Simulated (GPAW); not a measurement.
# SiC (Moissanite 3C) (F-43m) in GPAW: further runs, part 2 of 2

GPAW 26.7.0. Earlier steps stand in the parts before.

## (3) Band structure, PBE

run.py reads:

```python
from ase.dft.bandgap import bandgap
from ase.io import read, write
from gpaw import GPAW

atoms = read('POSCAR')

calc = GPAW(mode='fd',
            h=0.16,
            xc='PBE',
            kpts={'size': (10, 10, 10), 'gamma': True},
            occupations={'name': 'fermi-dirac', 'width': 0.05},
            nbands=11,
            convergence={'density': 1e-05, 'energy': 1e-05},
            maxiter=150,
            txt='gpaw.txt')
atoms.calc = calc
energy = atoms.get_potential_energy()
forces = atoms.get_forces()
calc.write('gs.gpw')
write('result.traj', atoms)
print(f'Energy: {energy:.6f} eV')
print('Forces (eV/A):')
print(forces.round(4))
print('Fermi level:', round(calc.get_fermi_level(), 4), 'eV')
print(f'Gap: {bandgap(calc)[0]:.4f} eV, direct: {bandgap(calc, direct=True)[0]:.4f} eV')

path = atoms.cell.bandpath('GXWKGLUWLK,UX', npoints=100, eps=1e-4)
bs_calc = calc.fixed_density(kpts=path, symmetry='off', nbands=19,
                             convergence={'bands': 'CBM+6.0', 'eigenstates': 1e-6}, txt='bands.txt')
bs = bs_calc.band_structure()
bs.write('bs.json')
print(f'Gap on the path: {bandgap(bs_calc)[0]:.4f} eV')
```

POSCAR reads:

```
SiC
1.0
    0.0000000000      2.1790000000      2.1790000000
    2.1790000000      0.0000000000      2.1790000000
    2.1790000000      2.1790000000      0.0000000000
Si C
1 1
Direct
    0.0000000000      0.0000000000      0.0000000000
    0.7500000000      0.7500000000      0.7500000000
```

Potentials or basis: GPAW PAW data sets (gpaw-data 1.2.1), fd.

Started as:

```bash
OMP_NUM_THREADS=1 python run.py
```

gpaw.txt:

```text
__  _  _
 | _ |_)|_||  |
 |__||  | ||/\| - 26.7.0

Input parameters:
  mode=FD(),
  convergence={'density': 1e-05, 'energy': 1e-05},
  h=0.16,
  kpts=MonkhorstPack(size=(10, 10, 10), gamma=True),
  maxiter=150,
  nbands=11,
  occupations=Occupations(name='fermi-dirac', width=0.05),
  xc=XC(name='PBE')

Diagonalizing LCAO Hamiltonian
Converting LCAO to fd mode

                 C

       Si

Atoms  # Å, Bohr magnetons
|   | symbol |        x |        y |        z |    initial magnetic moments |
|---|--------|----------|----------|----------|-----------------------------|
| 0 |     Si | 0.000000 | 0.000000 | 0.000000 | ( 0.0000,  0.0000,  0.0000) |
| 1 |      C | 3.268500 | 3.268500 | 3.268500 | ( 0.0000,  0.0000,  0.0000) |

Unit cell  # Å
| periodic |        x |        y |        z |  lengths |    angles |
|----------|----------|----------|----------|----------|-----------|
|      yes | 0.000000 | 2.179000 | 2.179000 | 3.081571 | 60.000000 |
|      yes | 2.179000 | 0.000000 | 2.179000 | 3.081571 | 60.000000 |
|      yes | 2.179000 | 2.179000 | 0.000000 | 3.081571 | 60.000000 |

Number of symmetries: 24
Symmetry operations  # r_c * U_cc + t_c -> r_c
|    | kind |            matrix            |
|----|------|------------------------------|
|  0 |  E   |  1, 0, 0,  0, 1, 0,  0, 0, 1 |
|  1 |  σ   |  1, 0, 0,  0, 0, 1,  0, 1, 0 |
|  2 |  σ   |  1, 0,-1,  0, 1,-1,  0, 0,-1 |
|  3 |  C3  |  1, 0,-1,  0, 0,-1,  0, 1,-1 |
|  4 |  C3  |  1,-1, 0,  0,-1, 1,  0,-1, 0 |
|  5 |  σ   |  1,-1, 0,  0,-1, 0,  0,-1, 1 |
|  6 |  σ   |  0, 1, 0,  1, 0, 0,  0, 0, 1 |
|  7 |  C3  |  0, 1, 0,  0, 0, 1,  1, 0, 0 |
|  8 |  C2  |  0, 1,-1,  1, 0,-1,  0, 0,-1 |
|  9 |  S4  |  0, 1,-1,  0, 0,-1,  1, 0,-1 |
| 10 |  C3  |  0, 0, 1,  1, 0, 0,  0, 1, 0 |
| 11 |  σ   |  0, 0, 1,  0, 1, 0,  1, 0, 0 |
| 12 |  S4  |  0, 0,-1,  1, 0,-1,  0, 1,-1 |
| 13 |  C3  |  0, 0,-1,  0, 1,-1,  1, 0,-1 |
| 14 |  S4  |  0,-1, 1,  1,-1, 0,  0,-1, 0 |
| 15 |  C2  |  0,-1, 1,  0,-1, 0,  1,-1, 0 |
| 16 |  C3  |  0,-1, 0,  1,-1, 0,  0,-1, 1 |
| 17 |  S4  |  0,-1, 0,  0,-1, 1,  1,-1, 0 |
| 18 |  S4  | -1, 1, 0, -1, 0, 1, -1, 0, 0 |
| 19 |  C3  | -1, 1, 0, -1, 0, 0, -1, 0, 1 |
| 20 |  C3  | -1, 0, 1, -1, 1, 0, -1, 0, 0 |
| 21 |  S4  | -1, 0, 1, -1, 0, 0, -1, 1, 0 |
| 22 |  σ   | -1, 0, 0, -1, 1, 0, -1, 0, 1 |
| 23 |  C2  | -1, 0, 0, -1, 0, 1, -1, 1, 0 |

BZ-sampling:
[... 70 lines left out ...]
    Z:       6.0
    valence: 4
    core:    2
    charge:  0.0  # [|e|]
    compensation charges:
      type: gauss
      rc: 0.20  # [Å]
      lmax: 2
    cutoffs:
      filter: 1.14  # [Å]
      core: 1.14  # [Å]
    projectors
    | kind |    occ | energy [eV] | rcut [Å] |
    |------|--------|-------------|----------|
    |   2s |  2.000 |     -13.751 |    0.635 |
    |   2p |  2.000 |      -5.284 |    0.635 |
    |    s |        |      13.461 |    0.635 |
    |    p |        |      21.927 |    0.635 |
    |    d |        |       0.000 |    0.635 |

    Using partial waves for C as LCAO basis

Reference energy: -8913.972366  # eV

eigensolver:
  PPCG
  Converge bands: occupied
  niter=2

density mixing:
  MSR1-Mixer
  Pratt-step length: 0.05
  Maximum mixing coefficient: 0.75
  Old densities: 10
  SVD Regularization: 0.005
  Good broyden scale: 1.0
  Trust region scale: 1.0
  Backstep threshold: 4.0
  History deletion threshold: 6.0
  Fourier metric: weight=20.0, sigma=0.015

occupation numbers:
  Fermi-Dirac:
    width: 0.0500  # eV

FastPoissonSolver using
    Stencil: 12*3+1=37 point O(h^6) finite-difference Laplacian
    FFT axes: [np.int64(0), np.int64(1), np.int64(2)]
    FST axes: []

xc functional:
  name: PBE with 2 nearest neighbor stencil
interpolation: tri-quintic # 5. degree polynomial

convergence criteria:
- Maximum integral of absolute [dens]ity change: 1e-05 electrons / valence electron
- Maximum [total energy] change in last 3 cyles: 1e-05 eV / valence electron
- Maximum integral of absolute [eigenst]ate change: 4e-08 eV^2 / valence electron
maximum number of iterations: 150

SCF iterations
|iter     | |      energy | eigst |  dens |
|---------|-|-------------|-------|-------|
|iter:   1| |  -16.584640 | +0.78 |       |
|iter:   2| |  -16.233429 | -0.72 | -0.56 |
|iter:   3| |  -14.963593 | -0.18 | -0.61 |
|iter:   4| |  -14.973718 | -1.71 | -1.31 |
|iter:   5| |  -14.977964 | -2.48 | -1.67 |
|iter:   6| |  -14.978061 | -3.89 | -2.64 |
|iter:   7| |  -14.978073 | -4.89 | -3.24 |
|iter:   8| |  -14.978074c| -6.14 | -4.01 |
|iter:   9| |  -14.978074c| -7.10 | -4.61 |
|iter:  10| |  -14.978074c| -7.67c| -5.49c|

Converged in 10 steps
Energy contributions relative to reference atoms: (reference = -8913.972366)

Energy contributions:
  Kinetic:          16.235819
  Coulomb:         -13.776460
  Zero:              0.084439
  External:          0.000000
  Xc:              -17.521871
  Entropy:          -0.000000
  Spinorbit:         0.000000
  ----------------------------
  Free energy:     -14.978074
  Extrapolated:    -14.978074

dipole moment: (-8.039657, -8.039657, -8.039657)  # |e|*Ang

Fermi level: 8.940
Eigenvalues  # (at kpt = [0.000, 0.000, 0.000])
| band index |      eig [eV] | occ [0-2] |
|------------|---------------|-----------|
|          0 |        -7.165 |     2.000 |
|          1 |         8.244 |     2.000 |
|          2 |         8.244 |     2.000 |
|          3 |         8.248 |     2.000 |
|          4 |        14.508 |     0.000 |
|          5 |        15.549 |     0.000 |
|          6 |        15.549 |     0.000 |
|          7 |        15.549 |     0.000 |
|          8 |        23.486 |     0.000 |
|          9 |        24.740 |     0.000 |
|         10 |        25.119 |     0.000 |

Gap: 1.350 eV
Transition (v -> c):
  (s=0, k=0, n=3, [0.00, 0.00, 0.00]) -> (s=0, k=41, n=4, [0.50, 0.50, 0.00])
Direct/indirect transitions are different
Direct gap: 4.542 eV
Transition at: (s=0, k=41, n=3, [0.50, 0.50, 0.00])

Forces  # eV/Ang
|        x |        y |        z |
|----------|----------|----------|
| -0.00000 |  0.00000 |  0.00000 |  # Si   0
| -0.00000 | -0.00000 | -0.00000 |  # C    1

# Writing to gs.gpw (mode='')
```

bands.txt:

```text
Diagonalizing LCAO Hamiltonian
Converting LCAO to fd mode
convergence criteria:
- Maximum integral of absolute [eigenst]ate change: 1e-06 eV^2 / valence electron
maximum number of iterations: 150

SCF iterations
|iter     | |      energy | eigst |  dens |
|---------|-|-------------|-------|-------|
|iter:   1| |             | +1.06 |       |
[... 107 lines left out ...]
         [0.375     , 0.375     , 0.75      ],
         [0.625     , 0.25      , 0.625     ],
         [0.60416667, 0.20833333, 0.60416667],
         [0.58333333, 0.16666667, 0.58333333],
         [0.5625    , 0.125     , 0.5625    ],
         [0.54166667, 0.08333333, 0.54166667],
         [0.52083333, 0.04166667, 0.52083333],
         [0.5       , 0.        , 0.5       ]])),
  maxiter=150,
  nbands=19,
  occupations=Occupations(name='fermi-dirac', width=0.05),
  symmetry=Symmetry(point_group=False, time_reversal=False),
  xc=XC(name='PBE')
```

Hardware: 1 thread of Intel Xeon Platinum 8488C (Sapphire Rapids), shared host.

Results:

- Free energy: -14.9781 eV
- Band gap on the k mesh: 1.35 eV, indirect (least direct gap 4.54 eV)
- Band gap along the path: 1.35 eV, indirect (least direct gap 4.54 eV)

Levels at the corners of the path, in eV from the valence-band top:
| point | band 1 | band 2 | band 3 | band 4 | band 5 | band 6 | band 7 | band 8 |
| --- | --- | --- | --- | --- | --- | --- | --- | --- |
| Γ | -15.41 | 0.00 | 0.00 | 0.00 | 6.26 | 7.30 | 7.30 | 7.30 |
| X | -10.39 | -7.80 | -3.19 | -3.19 | 1.35 | 4.31 | 14.02 | 14.02 |
| W | -10.16 | -7.02 | -5.00 | -4.70 | 5.20 | 9.44 | 9.46 | 9.77 |
| K | -10.39 | -7.28 | -5.55 | -2.60 | 3.10 | 7.77 | 11.85 | 12.46 |
| Γ | -15.41 | 0.00 | 0.00 | 0.00 | 6.26 | 7.30 | 7.30 | 7.30 |
| L | -11.84 | -8.55 | -1.06 | -1.06 | 5.43 | 7.22 | 7.22 | 10.08 |
| U | -10.39 | -7.28 | -5.55 | -2.60 | 3.10 | 7.77 | 11.85 | 12.46 |
| W | -10.16 | -7.02 | -5.00 | -4.70 | 5.20 | 9.44 | 9.46 | 9.77 |
| L | -11.84 | -8.55 | -1.06 | -1.06 | 5.43 | 7.22 | 7.22 | 10.08 |
| K | -10.39 | -7.28 | -5.55 | -2.60 | 3.10 | 7.77 | 11.85 | 12.46 |
| U | -10.39 | -7.28 | -5.55 | -2.60 | 3.10 | 7.77 | 11.85 | 12.46 |
| X | -10.39 | -7.80 | -3.19 | -3.19 | 1.35 | 4.31 | 14.02 | 14.02 |

Caveat: the real-space grid adds noise to forces.

## (4) Band structure, PBE

run.py, as its differences from that of step 3:

```diff
@@ -6,4 +6,5 @@
 
-calc = GPAW(mode='fd',
-            h=0.16,
+calc = GPAW(mode='lcao',
+            h=0.18,
+            basis='dzp',
             xc='PBE',
@@ -11,3 +12,2 @@
             occupations={'name': 'fermi-dirac', 'width': 0.05},
-            nbands=11,
             convergence={'density': 1e-05, 'energy': 1e-05},
@@ -27,4 +27,3 @@
 path = atoms.cell.bandpath('GXWKGLUWLK,UX', npoints=100, eps=1e-4)
-bs_calc = calc.fixed_density(kpts=path, symmetry='off', nbands=19,
-                             convergence={'bands': 'CBM+6.0', 'eigenstates': 1e-6}, txt='bands.txt')
+bs_calc = calc.fixed_density(kpts=path, symmetry='off', txt='bands.txt')
 bs = bs_calc.band_structure()
```

POSCAR is that of step 3.

Potentials or basis: GPAW PAW data sets (gpaw-data 1.2.1), lcao:dzp.

Started as:

```bash
OMP_NUM_THREADS=1 python run.py
```

Hardware: 1 thread of Intel Xeon Platinum 8488C (Sapphire Rapids), shared host.

The run converged. Its results:

| Quantity | Value |
| --- | --- |
| Free energy | -14.3831 eV |
| Band gap on the k mesh | 1.38 eV, indirect (least direct gap 4.61 eV) |
| Band gap along the path | 1.38 eV, indirect (least direct gap 4.61 eV) |

Levels at the corners of the path, in eV from the valence-band top:
```csv
point,band 1,band 2,band 3,band 4,band 5,band 6,band 7
Γ,-15.47,0.00,0.00,0.00,6.50,7.32,7.33
X,-10.45,-7.88,-3.24,-3.24,1.38,4.51,14.23
W,-10.21,-7.11,-5.02,-4.75,5.31,9.60,9.79
K,-10.45,-7.35,-5.59,-2.64,3.17,7.89,12.15
Γ,-15.47,0.00,0.00,0.00,6.50,7.32,7.33
L,-11.92,-8.61,-1.07,-1.07,5.50,7.31,7.31
U,-10.45,-7.35,-5.59,-2.64,3.17,7.89,12.15
W,-10.21,-7.11,-5.02,-4.75,5.31,9.60,9.79
L,-11.92,-8.61,-1.07,-1.07,5.50,7.31,7.31
K,-10.45,-7.35,-5.59,-2.64,3.17,7.89,12.15
U,-10.45,-7.35,-5.59,-2.64,3.17,7.89,12.15
X,-10.45,-7.88,-3.24,-3.24,1.38,4.51,14.23
```

Caveat: the real-space grid adds noise to forces; the basis of atomic orbitals isn't converged, which shifts pressures, moduli and gaps.

## (5) Overview

| potentials or basis | cutoff (eV) | band points | grid spacing | gap on the mesh (eV) |
| --- | --- | --- | --- | --- |
| GPAW PAW data sets (gpaw-data 1.2.1), pw | 800 | 60 | - | 1.35 |
| GPAW PAW data sets (gpaw-data 1.2.1), fd | - | 100 | 0.16 Å | 1.35 |
| GPAW PAW data sets (gpaw-data 1.2.1), lcao:dzp | - | 100 | 0.18 Å | 1.38 |

Alike in all rows: task band structure; level PBE; no spin polarisation; cell as given; k mesh 10 × 10 × 10; smearing fermi-dirac 0.05 eV.

Caveats: the real-space grid adds noise to forces (some runs); the basis of atomic orbitals isn't converged, which shifts pressures, moduli and gaps (some runs).

Absolute energies hang on the potentials; compare differences alone.

## (6) Comparison with measurements

Step 2. Against the measured gap of SiC, 2.4 eV (indirect; quoted in “Insight into the structural, elastic and electronic properties of a new orthorhombic 6O-SiC polytype”, 2020, pmc:7200658), the calculated 1.35 eV is off by -1.05 eV. The value is that of PBE, without temperature or zero-point motion. Semilocal functionals fall short of measured gaps as a rule.

Step 3. Measured gap of SiC: 2.4 eV (indirect; quoted in “Insight into the structural, elastic and electronic properties of a new orthorhombic 6O-SiC polytype”, 2020, pmc:7200658). This calculation gives 1.35 eV (-1.05 eV). The value is that of PBE, without temperature or zero-point motion. Semilocal functionals fall short of measured gaps as a rule.

Step 4. Measured gap of SiC: 2.4 eV (indirect; quoted in “Insight into the structural, elastic and electronic properties of a new orthorhombic 6O-SiC polytype”, 2020, pmc:7200658). This calculation gives 1.38 eV (-1.02 eV). The value is that of PBE in an atomic basis (GPAW PAW data sets (gpaw-data 1.2.1), lcao:dzp), whose error adds to the functional's,, without temperature or zero-point motion. Semilocal functionals fall short of measured gaps as a rule.
